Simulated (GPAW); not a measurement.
Write an ASE script for GPAW 26.7.0 that does the following.

- Task: optical spectrum by the Bethe-Salpeter equation
- Functional: LDA
- Potentials or basis: the program's PAW data sets (release 1.2.1) made for this functional
- Cutoff: 450 eV
- Basis: pw
- k mesh: 7 × 7 × 4
- Occupations: fermi-dirac, width 0.001 eV
- Spin: no spin polarisation
- Valence bands: 3
- Conduction bands: 3
- Response ecut: 40 eV
- Maxiter: 150
- Response k mesh: 4 × 4 × 3
- Bse mode: BSE
- Integrate gamma: sphere
- Scissors: 1.34 eV
- Scissors from: G0W0 less DFT direct gap, same cell and functional
- Eta: 0.1 eV
- Direction: 0
- Response bands: 72

ZrSeS:

```xyz
3
Lattice="3.7500 0.0000 0.0000 -1.8750 3.2476 0.0000 0.0000 0.0000 6.2348" Properties=species:S:1:pos:R:3 pbc="T T T"
Zr    0.0000    0.0000    0.0780
Se    1.8750    1.0825    4.6972
S     0.0000    2.1651    1.4596
```

The cell comes from a database or a generator and needn't be the stable form of this composition.

The input as run:

run.py

```python
import numpy as np
from ase import Atoms
from ase.dft.bandgap import bandgap
from ase.io import write
from gpaw import GPAW, PW
from gpaw.response.bse import BSE

atoms = Atoms(['Zr', 'Se', 'S'],
              cell=[[3.7500238339, 0.0, 0.0],
                    [-1.8750119169, 3.2476159049, 0.0],
                    [0.0, 0.0, 6.2348208942]],
              scaled_positions=[[0.0, 0.0, 0.01250955],
                                [0.6666666667, 0.3333333333, 0.75337843],
                                [0.3333333333, 0.6666666667, 0.23411203]],
              pbc=True)

calc = GPAW(mode=PW(450),
            xc='LDA',
            kpts={'size': (7, 7, 4), 'gamma': True},
            occupations={'name': 'fermi-dirac', 'width': 0.001},
            nbands=24,
            convergence={'density': 1e-06},
            maxiter=150,
            txt='gpaw.txt')
atoms.calc = calc
energy = atoms.get_potential_energy()
calc.write('gs.gpw')
write('result.traj', atoms)
print(f'Energy: {energy:.6f} eV')
print('Fermi level:', round(calc.get_fermi_level(), 4), 'eV')
print(f'Gap: {bandgap(calc)[0]:.4f} eV, direct: {bandgap(calc, direct=True)[0]:.4f} eV')

dense = calc.fixed_density(kpts={'size': (4, 4, 3), 'gamma': True},
                           nbands=78, convergence={'bands': 72, 'eigenstates': 1e-7},
                           update_fermi_level=True, txt='dense.txt')
dense.write('dense.gpw', mode='all')
gap = bandgap(dense, direct=True)[0]
print(f'Direct gap on the dense mesh: {gap:.4f} eV')

bse = BSE('dense.gpw',
          ecut=40,
          valence_bands=range(9, 12),
          conduction_bands=range(12, 15),
          nbands=72,
          mode='BSE',
          integrate_gamma='sphere',
          direction=0,
          txt='bse.txt',
          eshift=1.34)
bse.get_dielectric_function(w_w=np.linspace(0, 11, 221), eta=0.1, filename='bse.csv', write_eig='eig.dat')
_, energies, weights = np.loadtxt('eig.dat', unpack=True)
bright = energies[weights > 1e-3 * weights.max()]
print(f'Lowest exciton {energies.min():.4f} eV, lowest bright one {bright.min():.4f} eV')
```

Potentials or basis: the program's PAW data sets (release 1.2.1) made for this functional, pw.

The run is started by

```bash
$ OMP_NUM_THREADS=1 python run.py
```

Results of the run:

```yaml
Band_gap_on_the_k_mesh_mean-field_level: 0.63 eV, indirect (least direct gap 1.17 eV)
Exciton_binding_energy: 0.35 eV
```

Caveat: the k mesh is coarse (spacing up to 0.48 Å⁻¹), so the values aren't converged; the band lists can cut through equal levels, which moves peak heights; on so coarse a mesh excitons come out too strongly bound; on this mesh the treatment of q = 0 moves the result by about a tenth of an eV; the long-wavelength limit can be off by several per cent where d states take part; the static dielectric constant lacks the antiresonant part and is too small; spectra need much finer meshes, so this one isn't converged; an odd mesh through Γ misses points on the zone boundary, where band edges often lie.

Wall time 65 s on 1 thread of Intel(R) Xeon(R) 6975P-C (Granite Rapids), with other jobs on the host, peak memory 0.38 GiB.
